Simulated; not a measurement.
## Ca3SiO5, one structure, two calculations

Cell: a computed structure from the Materials Project (it need not be an observed phase), taken as it stands.

```cif
data_Ca3SiO5
_symmetry_space_group_name_H-M 'R3m:H'
_symmetry_Int_Tables_number 160
_cell_length_a 7.1594
_cell_length_b 7.1594
_cell_length_c 25.9759
_cell_angle_alpha 90.000
_cell_angle_beta 90.000
_cell_angle_gamma 120.000
loop_
_atom_site_label
_atom_site_type_symbol
_atom_site_symmetry_multiplicity
_atom_site_Wyckoff_symbol
_atom_site_fract_x
_atom_site_fract_y
_atom_site_fract_z
Ca1 Ca 9 b 0.8390 0.1610 0.6646
Ca2 Ca 9 b 0.3178 0.1589 0.4424
Ca3 Ca 9 b 0.1511 0.3022 0.5618
Si10 Si 3 a 0.0000 0.0000 0.2208
Si11 Si 3 a 0.0000 0.0000 0.7862
Si12 Si 3 a 0.0000 0.0000 0.0014
O13 O 3 a 0.0000 0.0000 0.8508
O14 O 9 b 0.2079 0.7921 0.6469
O15 O 3 a 0.0000 0.0000 0.3712
O16 O 9 b 0.2087 0.4174 0.4304
O17 O 3 a 0.0000 0.0000 0.4997
O18 O 3 a 0.0000 0.0000 0.6185
O20 O 9 b 0.4157 0.2078 0.5744
O21 O 3 a 0.0000 0.0000 0.0641
O26 O 3 a 0.0000 0.0000 0.1579
```

One atom of each set is listed; the run and its k-mesh use a cell of 27 atoms with edges of 9.59, 9.59, 9.59 Å.

First run. The numbers come from a DFT calculation (PBE, plane waves and PAW, scalar-relativistic, 420 eV cutoff, Γ-centred 4×4×4 k-points, Fermi–Dirac smearing 0.02 eV).

```json
{"site": "Ca1", "V_zz (10²¹ V/m²)": "-4.85", "η": "0.53"}
{"site": "Ca2", "V_zz (10²¹ V/m²)": "4.06", "η": "0.35"}
{"site": "Ca3", "V_zz (10²¹ V/m²)": "-0.60", "η": "0.19"}
{"site": "Si10", "V_zz (10²¹ V/m²)": "-0.44", "η": "0.00"}
{"site": "Si11", "V_zz (10²¹ V/m²)": "0.14", "η": "0.00"}
{"site": "Si12", "V_zz (10²¹ V/m²)": "-0.74", "η": "0.00"}
{"site": "O13", "V_zz (10²¹ V/m²)": "4.68", "η": "0.00"}
{"site": "O14", "V_zz (10²¹ V/m²)": "3.29", "η": "0.05"}
{"site": "O16", "V_zz (10²¹ V/m²)": "4.15", "η": "0.13"}
{"site": "O17", "V_zz (10²¹ V/m²)": "-0.87", "η": "0.00"}
{"site": "O18", "V_zz (10²¹ V/m²)": "3.04", "η": "0.00"}
{"site": "O20", "V_zz (10²¹ V/m²)": "3.65", "η": "0.23"}
{"site": "O21", "V_zz (10²¹ V/m²)": "1.83", "η": "0.00"}
{"site": "O26", "V_zz (10²¹ V/m²)": "1.60", "η": "0.00"}
```

Second run. The same atoms and settings, except that the functional is r2SCAN and the cutoff is 500 eV.

(1) What does the second run give?

## Answers

(1) 

```csv
site,V_zz,η,change of V_zz
Ca1,-4.99,0.52,-0.14
Ca2,4.18,0.34,+0.12
Ca3,-0.62,0.23,-0.02
Si10,-0.43,0.00,+0.01
Si11,0.16,0.00,+0.02
Si12,-0.73,0.00,+0.01
O13,4.63,0.00,-0.05
O14,3.09,0.04,-0.20
O16,4.04,0.14,-0.11
O17,-1.08,0.00,-0.21
O18,3.30,0.00,+0.26
O20,3.46,0.23,-0.19
O21,1.59,0.00,-0.24
O26,1.29,0.00,-0.31
```

The largest change of V_zz is on O26, from 1.60 to 1.29. In per cent, |V_zz| changes by +3 on Ca, -2 on Si, -19 to +25 on O (all sites that start above 0.5). The table leaves out 1 of the 15 sites, with |V_zz| up to 0.09; their tensors move by 0.01 at most along any direction. The statements above cover all sites.

For the first run: The largest force is 0.5 eV/Å, so the atoms aren't at the calculated equilibrium and relaxing them would move these values.
For the second run: The largest force is 0.8 eV/Å, so the atoms aren't at the calculated equilibrium and relaxing them would move these values.

Timing: of two timed runs behind this (inputs of 27 atoms), the shorter took 63 s of wall time and the longer 1.9 min, on one thread of Intel Xeon Platinum 8488C (Sapphire Rapids). Launch command: `dft run input.yaml --threads 1 --pin off --max-ram 2560MiB --backend cpu --events-out ev --progress --plain --runs-dir out`. The hosts were shared, so the times are rough. The program was a development build.
